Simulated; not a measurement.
BaSb2O6: settings compared

Launch command:

```bash
dft run input.yaml --threads 1 --pin off --max-ram 2560MiB --backend cpu --events-out ev --progress --plain --runs-dir out
```

The input file (plane waves):

```yaml
crystal:
  lattice:
    - [2.628042, 4.551899, 0.0]
    - [-2.628042, 4.551899, 0.0]
    - [0.0, 0.0, 5.708592]
  atoms:
    - { symbol: Ba, position: [0.0, 0.0, 0.0] }
    - { symbol: Sb, position: [0.33333, 0.33334, 0.5] }
    - { symbol: Sb, position: [0.66667, 0.66666, 0.5] }
    - { symbol: O, position: [0.3875, 0.6125, 0.3159] }
    - { symbol: O, position: [0.0, 0.3875, 0.3159] }
    - { symbol: O, position: [0.6125, 0.0, 0.3159] }
    - { symbol: O, position: [0.0, 0.6125, 0.6841] }
    - { symbol: O, position: [0.6125, 0.3875, 0.6841] }
    - { symbol: O, position: [0.3875, 0.0, 0.6841] }
  symmetry: { tolerance: 0.0003 }
kpoints:
  mp_grid: { grid: [4, 4, 3], shift: [0, 0, 0] }
magnetization:
  spin_polarized: false
scf:
  occupations: { method: gaussian, width: 0.0155 }
hamiltonian:
  pseudopotentials: { kind: paw }
  xc: r2scan
basis:
  ecutwfc: 500
output:
  forces: true
  stress: true
  eigenvalues: true
```

Origin of the cell: a database entry, scaled a little.

Output of this run (shortened):

```
Warning: the atoms were moved onto the symmetric positions of the space group found under crystal.symmetry.tolerance 3.0e-4 (fractional; no operation is sought that the atoms, as they stand i […]
Pseudopotentials: kind: paw
Pseudopotential: Ba, paw, valence charge 10, recommended cutoff 500 eV (meta_gga), Ba.paw
Pseudopotential: Sb, paw, valence charge 15, recommended cutoff 500 eV (meta_gga), Sb.paw
Pseudopotential: O, paw, valence charge 6, recommended cutoff 500 eV (meta_gga), O.paw
Functional definition: r2SCAN
  exchange = r2scan_x(k0 = k0, k1 = k1, a1 = a1)
  correlation = r2scan_c
Crystal: 9 atoms, lattice volume = 136.579 Å³
Basis set: ecut = 500 eV, 3513 PW (Γ), exchange–correlation on 160×160×180 points (64 copies of the dense FFT grid, shifted against one another)
Bands: 47, of which v1, the nominal top of the filled ones, is band 38 counted from 1 (37 counted from 0)
[… 12 lines left out …]
Initial density: superposition of atomic densities (neutral atoms: chi_scale 0, normalization atom), corrected by the library's trained network
Functional: x = r2scan, c = r2scan; τ floored in thin density (d = 2e-4 eV/Å³)
SCF iter   1: F=—  HF=-22376.506393 eV  Δρ=8.55e-3  dr2=8.31e-2  dr2_τ=5.47e-1
SCF iter   2: F=—  HF=-22376.760274 eV  Δρ=5.16e-3  dr2=1.99e-2  dr2_τ=1.77e-3  defer=27
SCF iter   3: F=—  HF=-22376.760203 eV  Δρ=9.62e-4  dr2=8.17e-4  dr2_τ=1.66e-4  defer=9
SCF iter   4: F=—  HF=-22376.760294 eV  Δρ=1.87e-4  dr2=3.01e-5  dr2_τ=3.96e-6  defer=9
SCF iter   5: F=—  HF=-22376.760350 eV  Δρ=6.25e-5  dr2=6.04e-6  dr2_τ=2.89e-7  defer=9
SCF iter   6: F=—  HF=-22376.760350 eV  Δρ=1.52e-5  dr2=2.79e-7  dr2_τ=2.85e-8  defer=9
SCF iter   7: F=-22376.760350 eV  HF=-22376.760350 eV  Δρ=3.07e-6  dr2=1.88e-8  dr2_τ=6.91e-10
SCF 1 converged in 7 iterations: F = -22376.760350 eV  dr2 = 1.88e-8
SCF converged after 7 iterations
Free energy (F): -22376.760350 eV
Harris-Foulkes:  -22376.760350 eV  (|F-HF|=1.24e-8)
Internal energy: -22376.760350 eV  (E = F + TS)
E sigma→0 (E₀):  -22376.760350 eV
Fermi energy:    8.472955 eV
--- Per-component energies (eV) ---
  E_band       = -496.666467
  E_kinetic    = 1663.624857
  E_local      = -7559.281063  (includes V_loc(G=0)·N_el)
  E_nonlocal   = 1091.434510
  E_hartree    = 3276.239582
  E_xc         = -856.191807
  E_vxc        = -992.706137  (∫ρ·V_xc dr)
  E_paw        = -15442.201908  (= ΣΔE_a)
  E_vpaw       = -1313.938578  (= ΣTr[D̂ρ^β])
  E_aug_tail   = 0.006353  (compensation charges beyond the density's cutoff)
  E_vtau       = 61.708216  (kinetic-family band-sum trace: ∫τ·v_τ [+ j·A + Jᵃ·Aᵃ] dr)
  E_ewald      = -4551.281719
  E_core_change = 0.890844  (= ΣΔE_core)
  E_smearing   = -0.000000  (= −TS)
  Σ components = -22376.760350   (vs F -22376.760350, Δ=0.00e0)
--- Forces (eV/Å), atoms counted from 1 ---
  atom   1  Ba    -0.000000     0.000000    -0.000000
  atom   2  Sb     0.000000    -0.000000     0.000000
[… 2 lines left out …]
  atom   5  O      0.461298    -0.798992    -1.928125
  atom   6  O      0.461298     0.798992    -1.928125
  atom   7  O     -0.461298     0.798992     1.928125
  atom   8  O      0.922596     0.000000     1.928125
  atom   9  O     -0.461298    -0.798992     1.928125
  max |Σ_I F_I| component: 4.44e-16 eV/Å
--- Stress (GPa, compression-positive) ---
       10.888282       0.000000       0.000000
        0.000000      10.888282      -0.000000
        0.000000       0.000000      14.391158
  P = ⅓ Tr σ = 12.0559 GPa (120.559 kbar)
```

The same input was run again with these changes:

1. `magnetization` { spin_polarized: false } → { spin_polarized: true } (starts: random); `basis.ecutwfc` 500 → "33.1 Ry"; typed moments: Ba1 2, Sb2 -4, Sb3 -4, O4 0.5, O5 -0.5, O6 -0.5, O7 -0.5, O8 1, O9 -0.5
2. `scf.occupations.width` 0.0155 → default; `scf.occupations.method` gaussian → tetrahedron_uncorrected
3. `basis.xc_grid` default → 3; `scf.eigensolver.kind` default → davidson; `basis.precision` default → f64
4. `scf.mixing_beta` default → 400; `scf.max_iter` default → 80

| run | end | SCF iterations | P (GPa) | max force component (eV/Å) | moment (μB) | ΔE(σ→0) (meV/atom) |
| --- | --- | --- | --- | --- | --- | --- |
| base | converged | 7 | 12.06 | 1.928 | – | 0 |
| 1 | converged | 18 | 12.09 | 1.931 | 0.00 | 1.32 |
| 2 | converged | 7 | 12.06 | 1.928 | – | 0.00 |
| 3 | converged | 7 | 12.06 | 1.928 | – | 0.00 |
| 4 | input refused | 0 | – | – | – | – |

Energies are compared only where functional, datasets, charge and starting cell are the same.

Caveats of the base run: no spin-orbit coupling, though heavy elements are present.

Run 1: a starting moment was lost; the cutoff lies below the datasets' advice.

The base run ran for 12 s of wall time on 1 CPU thread(s) of a shared host, from the program's own first density.
